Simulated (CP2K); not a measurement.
Runs of CP2K 2026.2 on ZrO2. Symmetry: P2_1/c, No. 14, monoclinic system. Conventional cell: a = 5.149 Å, b = 5.202 Å, c = 5.323 Å, α = 90.00°, β = 99.16°, γ = 90.00°. Zr (site symmetry 1) is surrounded by 7 O at 2.05 to 2.27 Å. Around O (site symmetry 1) lie 3 Zr at 2.05 to 2.16 Å. O (site symmetry 1) has 4 Zr at 2.15 to 2.27 Å as nearest neighbours. 

```tsv
level	cutoff of the non-local correlation (Ry)	gap on the mesh (eV)	pressure (GPa)	largest force (eV/Å)
PBE	-	3.65	7.2	(a)
vdW-DF-cx	300	3.63	2.7	0.18
LDA	-	3.53	-2.0	0.15
OLYP	-	3.77	6.2	0.20
PBEsol	-	3.58	1.5	0.16
TASK	-	(b)	16.3	0.19
BLYP	-	3.68	13.5	0.18
```

Alike in all rows: task atomic charges; potentials or basis POTENTIAL_UZH Zr GTH-PBE-q12, O GTH-PBE-q6; DZVP-MOLOPT-PBE-GTH basis; no spin polarisation; cell as given; k mesh 4 × 4 × 4; smearing fermi-dirac 0.05 eV.

Estimate the missing entries.

(a) 0.17; (b) 4.85.

Caveats: the basis of atomic orbitals isn't converged, which shifts pressures, moduli and gaps; the potentials were made for another functional, which shifts forces and pressure (some runs).

A k mesh can miss the band edges, and the runs leave out spin-orbit coupling on Zr.

Cost: 7 timed runs behind this (inputs of 12 atoms) took 2.9 to 8.8 min of wall time each (median 3 min), on one thread of Arm Neoverse V2. Launch command: `OMP_NUM_THREADS=1 cp2k.psmp -i zro2_charges.inp -o zro2_charges.out`. The hosts were shared with other jobs, which can slow a run.
